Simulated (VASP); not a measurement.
MgSe in VASP: convergence with empty bands

MgSe:

```
CELL_PARAMETERS angstrom
0.00000 2.96893 2.96893
2.96893 0.00000 2.96893
2.96893 2.96893 0.00000
ATOMIC_POSITIONS crystal
Se 0.75322 0.75137 0.74515
Mg 0.00129 0.99899 0.00036
```

The cell comes from a database or a generator and needn't be the stable form of this composition.

The cell isn't the ideal one: atoms moved at random, drawn with an rms of 0.02 Å.

| Item | Value |
| --- | --- |
| Program | VASP 6.6.1 |
| Task | single point |
| Functional | LDA |
| Potentials or basis | VASP PAW LDA potentials, release 64 (Se, Mg) |
| Cutoff | 520 eV |
| k mesh | 6 × 6 × 6 |
| Occupations | gaussian, width 0.02 eV |
| Spin | no spin polarisation |

These are the settings of the first run; the series varies empty bands, with any setting tied to it.

Hardware: 1 thread of AMD EPYC 7R43 64-Core Processor (Zen 3), with other jobs on the host.

| empty bands | energy less the tightest run, at zero smearing (meV/atom) | SCF cycles | CPU time (s) | peak memory (GiB) |
| --- | --- | --- | --- | --- |
| 1 | 0.00 | 13 | 25 | 0.15 |
| 2 | 0.00 | 13 | 25 | 0.16 |
| 3 | 0.00 | 13 | 29 | 0.16 |
| 4 | 0.00 | 13 | 30 | 0.16 |
| 6 | 0.00 | 13 | 41 | 0.16 |
| 10 | 0.00 | 13 | 58 | 0.17 |
| 16 | 0.00 | 13 | 93 | 0.19 |

Against the tightest run, the energy stays within 1 meV/atom from 1 on. The tightest run that finished is the yardstick and may itself not be fully converged.
